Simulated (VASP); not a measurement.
A calculation with VASP 6.6.1 of SmIn3 (ASE script, structure from a P1 CIF):

Contents of run.py:

```python
from ase.calculators.vasp import Vasp
from ase.dft.bandgap import bandgap
from ase.io import read

atoms = read('SmIn3.cif')
atoms.set_initial_magnetic_moments([5.0, 0.0, 0.0, 0.0])
calc = Vasp(
    directory='calc',
    xc='pbe',
    pp='PBE',
    setups='materialsproject',
    prec='Accurate',
    encut=520,
    ediff=1e-07,
    ismear=0,
    sigma=0.05,
    lreal=False,
    lasph=True,
    nelm=120,
    algo='Normal',
    isif=2,
    lwave=False,
    lcharg=False,
    ispin=2,
    lorbit=11,
    lmaxmix=6,
    kpts=[6, 6, 6],
    gamma=True,
)
atoms.calc = calc

print('energy (eV):', atoms.get_potential_energy())
print('free energy (eV):', atoms.get_potential_energy(force_consistent=True))
print('forces (eV/A):')
print(atoms.get_forces())
print('stress (eV/A^3, Voigt):', atoms.get_stress())
print('Fermi level (eV):', calc.get_fermi_level())
print('moment (muB):', atoms.get_magnetic_moment())
print('site moments (muB):', atoms.get_magnetic_moments())
gap, top, bottom = bandgap(calc)
print('band gap (eV):', gap, 'from (spin, k, band)', top, 'to', bottom)
```

The input SmIn3.cif:

```cif
data_SmIn3
_cell_length_a 4.62000000
_cell_length_b 4.62000000
_cell_length_c 4.62000000
_cell_angle_alpha 90.00000000
_cell_angle_beta 90.00000000
_cell_angle_gamma 90.00000000
_space_group_name_H-M_alt 'P1'
_space_group_name_Hall 'P 1'
_space_group_IT_number 1
loop_
_space_group_symop_operation_xyz
'x,y,z'
loop_
_atom_site_label
_atom_site_type_symbol
_atom_site_symmetry_multiplicity
_atom_site_Wyckoff_symbol
_atom_site_fract_x
_atom_site_fract_y
_atom_site_fract_z
_atom_site_occupancy
Sm1 Sm 1 a 0.0000000000 0.0000000000 0.0000000000 1
In1 In 1 a 0.5000000000 0.5000000000 0.0000000000 1
In2 In 1 a 0.5000000000 0.0000000000 0.5000000000 1
In3 In 1 a 0.0000000000 0.5000000000 0.5000000000 1
```

Potentials or basis: VASP PAW PBE potentials, release 64 (Sm_3, In_d), 4f in core.

The run is started by

```sh
$ python run.py
```

Q: Write the same calculation in another form: native input, structure from a POSCAR.

A: As run:

File INCAR:

```
ALGO = Normal
EDIFF = 1E-6
ENCUT = 520
GGA = PE
ISIF = 2
ISMEAR = 0
ISPIN = 2
LASPH = True
LCHARG = False
LMAXMIX = 6
LORBIT = 11
LREAL = False
LWAVE = False
MAGMOM = 5 0 0 0
NBANDS = 37
NELM = 100
PREC = Accurate
SIGMA = 0.05
```

File KPOINTS:

```
k-points
0
Gamma
  6 6 6
```

POSCAR

```
SmIn3
1.0
    4.6200000000      0.0000000000      0.0000000000
    0.0000000000      4.6200000000      0.0000000000
    0.0000000000      0.0000000000      4.6200000000
Sm In
1 3
Cartesian
    0.0000000000      0.0000000000      0.0000000000
    2.3100000000      2.3100000000      0.0000000000
    2.3100000000      0.0000000000      2.3100000000
    0.0000000000      2.3100000000      2.3100000000
```

Potentials or basis: VASP PAW PBE potentials, release 64 (Sm_3, In_d), 4f in core.

Command:

```bash
$ cat potpaw_PBE.64/Sm_3/POTCAR potpaw_PBE.64/In_d/POTCAR > POTCAR
$ mpirun -np 1 vasp_std > vasp.out
```

Both were run:

|  | ASE script, structure from a P1 CIF | native input, structure from a POSCAR |
| --- | --- | --- |
| Pressure | 2.7 GPa | 2.7 GPa |
| Band gap on the k mesh | none (metal or under the smearing width) | none (metal or under the smearing width) |
| Net moment | 0.00 μB per cell | 0.00 μB per cell |
| Valence electrons inside the program's atomic spheres | Sm 9.11; In 11.44 | Sm 9.11; In 11.44 |

Keys that steer only the numerical path or the files written may differ.

Caveat: the magnetic or orbital state may not be the lowest; spin-orbit coupling is left out, which moves the levels of the heavy elements; the 4f electrons are frozen in the core as for a trivalent ion, so they carry no moment and show no levels.

Run times: of two timed runs behind this (PBE single point; inputs of 4 atoms), the shorter needed 61 s of wall time and the longer 72 s, on one MPI rank of Intel Xeon 6975P-C (Granite Rapids). The hosts were shared with other jobs, which can slow a run.
